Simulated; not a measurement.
# TiNi (Pm-3m): further runs

One crystal, TiNi, is run at these levels: PBE; tasks: single point.

Program: an electronic-structure code. These are calculated values, not measurements. Logs are shortened: lines on timing, memory, paths and dates and some standing lists are left out, and cuts for length are marked.

**1. The crystal as given**

Symmetry: Pm-3m, No. 221, cubic system. The conventional cell has a = 2.988 Å, b = 2.988 Å, c = 2.988 Å, α = 90.00°, β = 90.00°, γ = 90.00°. Around Ni (site symmetry m-3m) lie 8 Ti at 2.59 Å. Ti (site symmetry m-3m) has 8 Ni at 2.59 Å as nearest neighbours.

The cell comes from a database or a generator and needn't be the stable form of this composition.

**2. Single point, PBE, collinear spin, ferromagnetic start**

input.yaml reads:

```yaml
crystal:
  lattice:
    - [2.98806613, 0.0, 0.0]
    - [0.0, 2.98806613, 0.0]
    - [0.0, 0.0, 2.98806613]
  atoms:
    - { symbol: Ni, position: [0.0, 0.0, 0.0], spin: 1.0 }
    - { symbol: Ti, position: [0.5, 0.5, 0.5], spin: 1.0 }
hamiltonian:
  xc: pbe
  pseudopotentials: { kind: paw }
magnetization:
  spin_polarized: true
kpoints:
  mp_grid: { grid: [9, 9, 9] }
scf:
  occupations: { method: gaussian, width: 0.05 }
output:
  forces: true
  stress: true
  eigenvalues: true
```

Potentials or basis: built-in PAW.

Command:

```sh
dft run input.yaml --threads 2 --pin off --max-ram 5632MiB --backend cpu --events-out ev --progress --plain --runs-dir out
```

Output:

```text
Warning: RAYON_NUM_THREADS=2 ignored (pool sized by the plan → 2); use --threads N
Engine: dft, aarch64-unknown-linux-gnu
Pseudopotentials: kind: paw
Pseudopotential: Ni, paw, valence charge 18, recommended cutoff 420 eV (normal), Ni.paw
Pseudopotential: Ti, paw, valence charge 12, recommended cutoff 420 eV (normal), Ti.paw
Functional definition: PBE
  parameter kappa = 0.804
  parameter beta = 0.06672455060314922
  exchange = pbe_x(kappa = kappa, mu = beta*pi^2/3)
  correlation = pbe_c(beta = beta)
Crystal: 2 atoms, lattice volume = 26.679 Å³
Basis set: ecut = 420 eV, 485 PW (Γ), exchange–correlation on 40×40×40 points (8 copies of the dense FFT grid, shifted against one another)
Bands: 20, of which v1, the nominal top of the filled ones, is band 15 counted from 1 (14 counted from 0)
Symmetry: 48 space group operations
Space group: Pm-3m (ITA 221), of the structure as read, at distance tolerance 3.0e-5 Å
Magnetic group: BNS 221.92 (UNI 1594), of the structure as read, at distance tolerance 3.0e-5 Å
k-points: 35 of 729
Non-local potential: Ni, projectors of the file, l = 0: 3, l = 1: 2, l = 2: 3, l = 3: 1
Non-local potential: Ti, projectors of the file, l = 0: 3, l = 1: 2, l = 2: 3, l = 3: 1
PAW form: soft (Blöchl's): semilocal exchange-correlation on the pseudo side does not see the compensation charge
PAW one-centre angular grid: Ni, 590 points (default); XC on 64 Gauss nodes
PAW one-centre angular grid: Ti, 590 points (default); XC on 64 Gauss nodes
Initial density: superposition of atomic densities (chi_scale 0.1, normalization cell)
Starting moments: Σ|m| = 2 μB on 2 of 2 sites
Initial wavefunctions: pseudopotential atomic-orbital guess
Functional: x = pbe(κ = 0.804, μ = 0.2195149727645171), c = pbe(β = 0.06672455060314922)
SCF iter   1: F=—  HF=-8339.894141 eV  |F-HF|=—  |Δ(HF+E_count)|=         —  Δρ=1.01e-1 (↑1.01e-1 ↓4.88e-2)  dr2=1.39e0  dr2_m=1.23e0  M=0.482 μB ∫|m|=0.488 μB  β_m=0.30  ethr=3.10e-3  ⟨swp⟩=3.4  Hψ=5242  notcnv=0
Mixer restart at iter 1: flushing history
preconditioner: auto → none  [insulator: Δε(μ)=0.065 eV  Ē_g=5.188 eV  σ=0.050 eV  W_gap=0.61  n_scr=6 (ndim 8)  ℏωp=26.9 eV  f_vac=0.000  D(μ)=1.19/eV (n_scr^D=6)  ε∞_Penn≈27.9]
SCF iter   2: F=—  HF=-8339.283114 eV  |F-HF|=—  |Δ(HF+E_count)|=   6.11e-1  Δρ=6.17e-2 (↑4.79e-2 ↓6.17e-2)  dr2=3.21e-1  dr2_m=6.77e-1  M=0.488 μB ∫|m|=0.490 μB  β_m=0.46  ethr=3.10e-3  ⟨swp⟩=3.1  Hψ=3021  notcnv=0  defer=35
SCF iter   3: F=—  HF=-8340.087391 eV  |F-HF|=—  |Δ(HF+E_count)|=   8.04e-1  Δρ=5.79e-2 (↑5.79e-2 ↓2.35e-2)  dr2=9.30e-1  dr2_m=1.87e-1  M=0.420 μB ∫|m|=0.423 μB  β_m=0.42  ethr=1.07e-3  ⟨swp⟩=3.4  Hψ=3064  notcnv=0  defer=35
SCF iter   4: F=—  HF=-8339.944349 eV  |F-HF|=—  |Δ(HF+E_count)|=   1.43e-1  Δρ=3.66e-2 (↑1.05e-2 ↓3.66e-2)  dr2=3.32e-1  dr2_m=7.69e-2  M=0.404 μB ∫|m|=0.404 μB  β_m=0.42  ethr=1.07e-3  ⟨swp⟩=2.7  Hψ=2945  notcnv=0  defer=33
SCF iter   5: F=—  HF=-8340.071794 eV  |F-HF|=—  |Δ(HF+E_count)|=   1.27e-1  Δρ=1.67e-2 (↑4.03e-3 ↓1.67e-2)  dr2=7.45e-2  dr2_m=1.36e-2  M=0.350 μB ∫|m|=0.350 μB  β_m=0.67  ethr=1.07e-3  ⟨swp⟩=2.1  Hψ=2188  notcnv=0  defer=31
SCF iter   6: F=—  HF=-8340.091417 eV  |F-HF|=—  |Δ(HF+E_count)|=   1.96e-2  Δρ=1.83e-3 (↑1.54e-3 ↓1.83e-3)  dr2=5.71e-5  dr2_m=6.80e-4  M=0.300 μB ∫|m|=0.300 μB  β_m=0.83  ethr=2.48e-4  ⟨swp⟩=2.1  Hψ=2262  notcnv=0  defer=35
SCF iter   7: F=—  HF=-8340.091496 eV  |F-HF|=—  |Δ(HF+E_count)|=   7.90e-5  Δρ=1.54e-3 (↑1.54e-3 ↓4.56e-4)  dr2=5.39e-4  dr2_m=1.25e-4  M=0.280 μB ∫|m|=0.280 μB  β_m=0.92  ethr=1.90e-7  ⟨swp⟩=2.1  Hψ=2778  notcnv=0  defer=36
SCF iter   8: F=—  HF=-8340.091488 eV  |F-HF|=—  |Δ(HF+E_count)|=   7.75e-6  Δρ=6.56e-4 (↑6.56e-4 ↓4.06e-4)  dr2=1.87e-4  dr2_m=1.43e-5  M=0.266 μB ∫|m|=0.266 μB  β_m=0.96  ethr=1.90e-7  ⟨swp⟩=2.1  Hψ=2117  notcnv=0  defer=36
SCF iter   9: F=—  HF=-8340.091502 eV  |F-HF|=—  |Δ(HF+E_count)|=   1.38e-5  Δρ=2.11e-4 (↑9.69e-5 ↓2.11e-4)  dr2=4.75e-6  dr2_m=5.42e-6  M=0.254 μB ∫|m|=0.254 μB  β_m=0.90  ethr=1.90e-7  ⟨swp⟩=2.0  Hψ=2120  notcnv=0  defer=36
SCF iter  10: F=—  HF=-8340.091508 eV  |F-HF|=—  |Δ(HF+E_count)|=   6.50e-6  Δρ=9.65e-5 (↑9.65e-5 ↓5.91e-5)  dr2=3.70e-7  dr2_m=1.44e-6  M=0.249 μB ∫|m|=0.249 μB  β_m=0.87  ethr=1.58e-8  ⟨swp⟩=2.0  Hψ=1883  notcnv=0  defer=36
SCF iter  11: F=—  HF=-8340.091509 eV  |F-HF|=—  |Δ(HF+E_count)|=   4.26e-7  Δρ=2.91e-5 (↑2.17e-5 ↓2.91e-5)  dr2=3.09e-8  dr2_m=1.53e-7  M=0.244 μB ∫|m|=0.244 μB  β_m=0.93  ethr=1.23e-9  ⟨swp⟩=2.0  Hψ=2297  notcnv=0  defer=36
SCF iter  12: F=—  HF=-8340.091509 eV  |F-HF|=—  |Δ(HF+E_count)|=   1.07e-7  Δρ=1.92e-6 (↑1.92e-6 ↓1.74e-6)  dr2=3.46e-9  dr2_m=2.59e-10  M=0.242 μB ∫|m|=0.242 μB  β_m=0.92  ethr=1.03e-10  ⟨swp⟩=2.0  Hψ=2459  notcnv=0  defer=36
SCF iter  13: F=-8340.091509 eV  HF=-8340.091509 eV  |F-HF|=8.87e-9  |Δ(HF+E_count)|=   2.06e-9  Δρ=3.35e-6 (↑3.35e-6 ↓2.97e-6)  dr2=9.57e-9  dr2_m=5.04e-11  M=0.242 μB ∫|m|=0.242 μB  ethr=1.15e-11  ⟨swp⟩=4.3  Hψ=4403  notcnv=0
SCF 1 converged in 13 iterations: F = -8340.091509 eV  dr2 = 9.57e-9
SCF converged after 13 iterations
Magnetization: 0.2416 μB (15.1208 up, 14.8792 down)
Absolute magnetization: 0.2416 μB (∫|ρ↑−ρ↓|, with the PAW one-centre terms)
Spin contamination: 0.0003 ħ² per cell (⟨S²⟩ above its minimum at these occupations)
Per-site moments (μB) at R_I (Å): [(0.09827177535726284, 1.0674432354167402), (0.10073678325708896, 1.0674432354167402)]
Free energy (F): -8340.091509 eV
Harris-Foulkes:  -8340.091509 eV  (|F-HF|=8.87e-9)
Internal energy: -8340.086595 eV  (E = F + TS)
E sigma→0 (E₀):  -8340.089052 eV
Entropy (-TS):   -0.004914 eV (-2.457 meV/atom)
Fermi energy:    16.511665 eV
--- Per-component energies (eV) ---
  E_band       = -446.038202
  E_kinetic    = 556.585179
  E_local      = -4570.985539  (includes V_loc(G=0)·N_el)
  E_nonlocal   = 640.738247
  E_hartree    = 1927.234914
  E_xc         = -183.469018
  E_vxc        = -232.893375  (∫ρ·V_xc dr)
  E_paw        = -2675.942120  (= ΣΔE_a)
  E_vpaw       = -693.946980  (= ΣTr[D̂ρ^β])
  E_aug_tail   = 0.000623  (compensation charges beyond the density's cutoff)
  E_ewald      = -4034.248881
  E_smearing   = -0.004914  (= −TS)
  E_closure    = -0.000000  (closes the sum)
  Σ components = -8340.091509   (vs F -8340.091509, Δ=0.00e0)
--- Forces (eV/Å), atoms counted from 1 ---
  atom   1  Ni    -0.00000000    -0.00000000    -0.00000000
  atom   2  Ti     0.00000000    -0.00000000     0.00000000
  max |Σ_I F_I| component: 3.99e-29 eV/Å
--- Stress (GPa, compression-positive) ---
        3.785487      -0.000000       0.000000
       -0.000000       3.785487       0.000000
        0.000000       0.000000       3.785487
  P = ⅓ Tr σ = 3.7855 GPa (37.855 kbar)
--- Band table (eV; the first three rows and the last of 70) ---
  k-point 0 ↑: bands = ["-87.1127", "-47.4965", "-47.4965", "-47.4965", "-40.6753", "-16.7867", "-16.7867", "-16.7867", "8.6043", "12.5242", "12.5242", "14.4678", "14.4678", "14.4678", "16.8891", "16.8891", "19.0587", "19.0587", "19.0587", "25.1263"]
  k-point 1 ↑: bands = ["-87.1127", "-47.4983", "-47.4964", "-47.4964", "-40.6714", "-16.8224", "-16.7841", "-16.7841", "8.8457", "12.6213", "12.6215", "14.4514", "14.4514", "14.5013", "16.7883", "16.9256", "18.7493", "18.7493", "19.0187", "24.0276"]
  k-point 2 ↑: bands = ["-87.1124", "-47.5029", "-47.4960", "-47.4960", "-40.6615", "-16.9118", "-16.7775", "-16.7775", "9.5395", "12.8497", "12.8942", "14.4139", "14.4139", "14.5889", "16.5039", "16.9315", "18.0972", "18.0972", "18.9144", "22.1075"]
  k-point 34 ↓: bands = ["-87.0036", "-47.4036", "-47.4035", "-47.4035", "-40.4886", "-16.9034", "-16.9031", "-16.9031", "13.5873", "13.6840", "13.6840", "14.2830", "14.3250", "14.3250", "15.4487", "15.4487", "19.5295", "19.5295", "22.8321", "23.3286"]
```

It took 1.9 s on 2 threads of Arm Neoverse V2, shared host; peak memory 0.33 GiB.

Results:

```yaml
Free_energy: -8340.0915 eV
Pressure: 3.8 GPa
Band_gap_on_the_k_mesh: none (metal or under the smearing width)
Net_moment: 0.24 μB per cell
Absolute_moment: 0.24 μB per cell
Site_moments: Ni +0.10; Ti +0.10 μB
```

Levels at points of the mesh, in eV from the Fermi level:
Spin up:
```
           k point  band 11  band 12  band 13  band 14  band 15  band 16  band 17  band 18  band 19  band 20
(0.00, 0.00, 0.00)    -3.99    -2.04    -2.04    -2.04     0.38     0.38     2.55     2.55     2.55     8.61
```
Spin down:
```csv
k point,band 11,band 12,band 13,band 14,band 15,band 16,band 17,band 18
"(0.00, 0.00, 0.00)",-3.87,-1.98,-1.98,-1.98,0.51,0.51,2.64,2.64
```

**3. Single point, PBE, collinear spin, ferromagnetic start**

input.yaml reads:

```yaml
crystal:
  lattice:
    - [2.98806613, 0.0, 0.0]
    - [0.0, 2.98806613, 0.0]
    - [0.0, 0.0, 2.98806613]
  atoms:
    - { symbol: Ni, position: [0.0, 0.0, 0.0], spin: 2.5 }
    - { symbol: Ti, position: [0.5, 0.5, 0.5], spin: 2.5 }
hamiltonian:
  xc: pbe
  pseudopotentials: { kind: paw }
magnetization:
  spin_polarized: true
kpoints:
  mp_grid: { grid: [9, 9, 9] }
scf:
  occupations: { method: fermi_dirac, width: 0.05 }
output:
  forces: true
  stress: true
  eigenvalues: true
```

Potentials or basis: built-in PAW.

Command:

```sh
dft run input.yaml --threads 2 --pin off --max-ram 5120MiB --backend cpu --events-out ev --progress --plain --runs-dir out
```

It took 2.6 s on 2 threads of Arm Neoverse V2, shared host; peak memory 0.34 GiB.

The run converged. Its results:

- Free energy: -8340.1049 eV
- Pressure: 3.8 GPa
- Band gap on the k mesh: none (metal or under the smearing width)
- Net moment: 0.00 μB per cell
- Absolute moment: 0.00 μB per cell

Levels at points of the mesh, in eV from the Fermi level:
Spin up:
| k point | band 13 | band 14 | band 15 | band 16 | band 17 | band 18 |
| --- | --- | --- | --- | --- | --- | --- |
| (0.00, 0.00, 0.00) | -2.02 | -2.02 | 0.44 | 0.44 | 2.59 | 2.59 |
Spin down:
| k point | band 12 | band 13 | band 14 | band 15 | band 16 | band 17 | band 18 | band 19 |
| --- | --- | --- | --- | --- | --- | --- | --- | --- |
| (0.00, 0.00, 0.00) | -2.02 | -2.02 | -2.02 | 0.44 | 0.44 | 2.59 | 2.59 | 2.59 |

Caveat: the starting moments collapsed, and a magnetic state may lie lower; the starting moments weren't kept.
